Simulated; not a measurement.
**CuPd: how the free axis answers a strain**

CuPd, Pm-3m, a = 2.961 Å. The structure is a COD entry; whether it is the stable form wasn't checked. The program: PBEsol, PAW, 420 eV, Γ-centred 18×18×18 mesh on 2 atoms, Gaussian smearing 0.10 eV; no spin polarisation. Series: uniaxial strain along c, with a, b and atoms relaxed; x is the strain in per cent. y is the change of a in per cent of 2.961 Å.

| x (%) | y (%) |
| --- | --- |
| -3.0 | 1.41 |
| -2.0 | ? |
| -1.0 | 0.47 |
| 0.0 | 0.00 |
| 1.0 | -0.44 |
| 2.0 | -0.89 |
| 3.0 | -1.34 |

Task: Fit y = c1 x + c2 x² to the other rows, say what c1 measures, and predict the missing y.

Result: Least squares on the rows shown. y = −0.4572 x + 0.004211 x². So −c1 = 0.457 is Poisson's ratio for this pair of axes. At x = -2.0 the fit asked for gives 0.93 %. The run gave 0.94 %, so the fit is 0.01 % too low, within twice the rms miss on the fitted rows (0.008 %).

Timing: 7 of the runs behind this (inputs of 2 atoms) took 6.1 s to 1.7 min of wall time each (median 66 s), on one thread of Arm Neoverse V2. The hosts were shared with other jobs. The program was a development build.
